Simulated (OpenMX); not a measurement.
Runs of OpenMX 3.8.5 on Sn2Pt. It takes space group Fm-3m (No. 225, cubic). The conventional cell has a = 6.425 Å, b = 6.425 Å, c = 6.425 Å, α = 90.00°, β = 90.00°, γ = 90.00°. Around Pt (site symmetry m-3m) lie 8 Sn at 2.78 Å. Around Sn (site symmetry -43m) lie 4 Pt at 2.78 Å. 

```csv
level,gap on the mesh (eV),pressure (GPa)
PBE+D3,none,-6.5
PBE+D4,none,(a)
PBE+D3(BJ),none,-7.0
PBE,none,-3.2
```

Alike in all rows: task single point; potentials or basis OpenMX 2013 PBE set, Pt7.0-s3p2d2f1, Sn7.0-s3p2d2, grid cutoff 500 Ry; no spin polarisation; cell as given; k mesh 5 × 5 × 5; smearing fermi-dirac 0.05 eV.

**Question.** Estimate the missing entries.

**Answer.** (a) -6.9.

Caveats: the basis of atomic orbitals isn't converged, which shifts pressures, moduli and gaps; pairwise dispersion overbinds metals, which lowers pressure and volume (some runs).

A k mesh can miss the band edges, and the runs leave out spin-orbit coupling on Pt, Sn.

A gap of «none» marks a metal or a gap under the smearing width.

Wall time of the runs with 3 atoms in the input: PBE+D3(BJ) single point, 4.1 min; PBE+D4 single point, 4.1 min; PBE+D3 single point, 4.2 min; PBE single point, 4.3 min. They ran on one thread of Intel Xeon 6975P-C (Granite Rapids). Each time covers all that its run computed. The hosts were shared, so the times are rough.
